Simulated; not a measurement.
# TaS2 (R3m): equation of state

How stiff is TaS2 in PBE, and what volume does it want? The cell is scaled to several volumes.

Everything below comes from runs of the program. Logs are shortened: lines on timing, memory, paths and dates and some standing lists are left out, and cuts for length are marked.

### Step 1. The structure

It takes space group R3m (No. 160, trigonal). Conventional cell: a = 3.338 Å, b = 3.338 Å, c = 18.985 Å, α = 90.00°, β = 90.00°, γ = 120.00°. Ta (site symmetry 3m) is surrounded by 6 S at 2.47 Å. S (site symmetry 3m) is surrounded by 3 Ta at 2.47 Å. S (site symmetry 3m) has 3 Ta at 2.47 Å as nearest neighbours.

Measurements of this composition are mostly on another form, of space group No. 194.

### Step 2. Equation of state, PBE

Potentials or basis: all-electron LAPW, scalar-relativistic.

This step only gathers the single runs of the series.

What came out:

* Equilibrium volume: 20.59 Å³/atom
* Bulk modulus at fixed shape and positions: 121 GPa
* Pressure derivative of the bulk modulus: 4.2

Energy against volume, from the lowest point:
```csv
volume (Å³/atom),energy (meV/atom)
19.130,44.05
19.537,21.85
19.944,7.62
20.351,0.57
20.758,0.00
21.165,5.28
21.572,15.82
```

Caveat: the cell was scaled at fixed shape and fractional positions, which overstates the stiffness of a crystal with free parameters, most of all of layers and chains.

Run time: the PBE equation of state behind this (3 atoms in its input) took 6 min of wall time on 2 threads of Intel Xeon at 2.7 GHz. The host was shared, so the time is rough. The program was a development build.
